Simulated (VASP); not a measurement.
A run of VASP 6.6.1:

File POSCAR:

```
HgS
1.0
    0.0000000000      2.9258500000      2.9258500000
    2.9258500000      0.0000000000      2.9258500000
    2.9258500000      2.9258500000      0.0000000000
Hg S
1 1
Direct
    0.0000000000      0.0000000000      0.0000000000
    0.7500000000      0.7500000000      0.7500000000
```

The input INCAR.step1:

```
ALGO = Normal
EDIFF = 1E-5
ENCUT = 520
GGA = PE
ISIF = 2
ISMEAR = -1
LASPH = T
LREAL = F
LWAVE = T
NBANDS = 16
NELM = 60
PREC = Accurate
SIGMA = 0.05
```

The input INCAR.step2:

```
AEXX = 0.3
ALGO = Normal
EDIFF = 1E-6
ENCUT = 520
GGA = PE
HFRCUT = -1
ISIF = 2
ISMEAR = -1
ISTART = 1
LASPH = T
LCHARG = F
LHFCALC = T
LREAL = F
LWAVE = F
NBANDS = 16
NELM = 60
PREC = Accurate
PRECFOCK = Fast
SIGMA = 0.05
```

The input KPOINTS:

```
k-points
0
Gamma
  4 4 4
```

Potentials or basis: VASP PAW PBE potentials, release 64 (Hg, S).

Run with:

```console
$ cat potpaw_PBE.64/Hg/POTCAR potpaw_PBE.64/S/POTCAR > POTCAR
$ cp INCAR.step1 INCAR
$ mpirun -np 1 vasp_std > vasp.out
$ cp INCAR.step2 INCAR
$ mpirun -np 1 vasp_std > vasp.out
```

Hardware: 1 thread of AMD EPYC 9R45 96-Core Processor (Zen 5) (shared host).

Q: How long does it take, and how much memory?

A: Wall time 2.2 min on 1 thread of AMD EPYC 9R45 96-Core Processor (Zen 5), with other jobs on the host, peak memory 0.15 GiB. Counts: scf iterations 9, k points 8.
